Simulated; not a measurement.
# CrAgO2 under changes of volume

One of the cells (11.903 Å³/atom); the others are scaled copies at fixed shape and fractional positions:

```
Ag Cr O
1.0
     1.49250    0.86170    6.17000
    -1.49250    0.86170    6.17000
     0.00000   -1.72339    6.17000
Ag Cr O
1 1 2
Cartesian
  0.0000 0.0000 0.0000
  0.0000 0.0000 9.2550
  0.0000 0.0000 16.4387
  0.0000 0.0000 2.0713
```

```yaml
Program: an electronic-structure code
Functional: PBEsol
Potentials_or_basis: built-in PAW
Cutoff: "420 eV (not typed: the program's choice for these potentials)"
k_mesh: 10 × 10 × 10
Occupations: fermi-dirac, width 0.05 eV
Spin: collinear spin, ferromagnetic start
Starting_moments: "[0.0, 3.0, 0.0, 0.0] μB"
```

```csv
volume (Å³/atom),energy over the lowest point (meV/atom),pressure (GPa),largest force (eV/Å)
11.189,?,?,?
11.427,2.92,4.0,0.508
11.665,0.00,0.0,0.590
11.903,2.57,-3.4,0.667
12.141,10.05,-6.5,0.737
12.379,21.83,-9.3,0.803
12.617,37.50,-11.7,0.864
```

**Question.** What does the run at 11.189 Å³/atom give?

**Answer.** Energy over the lowest point 12.01 meV/atom; pressure 8.4 GPa; largest force 0.419 eV/Å.

Worked out: A Birch-Murnaghan fit of order 3 (a polynomial in V^(-2/3)) to the other rows has its minimum at 11.67 Å³/atom with B0 = V·E''(V) = 181 GPa and B' = 4.8 at fixed shape and positions, which overstates the stiffness. It gives 12.03 meV/atom at 11.189 Å³/atom, against the run's 12.01, and -dE/dV = 8.4 GPa, against 8.4.

Energies are extrapolated to zero smearing.

Caveats: a cell with one magnetic atom can't hold antiferromagnetic order, which such compounds often take; the PAW data sets come from PBE, with cores solved anew for the run's functional, which leaves a small shift of forces and pressure.

Run times: 7 timed runs behind this (PBEsol single point; inputs of 4 atoms) needed 13 to 18 s of wall time each (median 14 s), on one thread of Intel Xeon at 2.3 GHz. Launch command: `dft run input.yaml --threads 1 --pin off --max-ram 3584MiB --backend cpu --events-out ev --progress --plain --runs-dir out`. The hosts were shared, and the program was a development build.
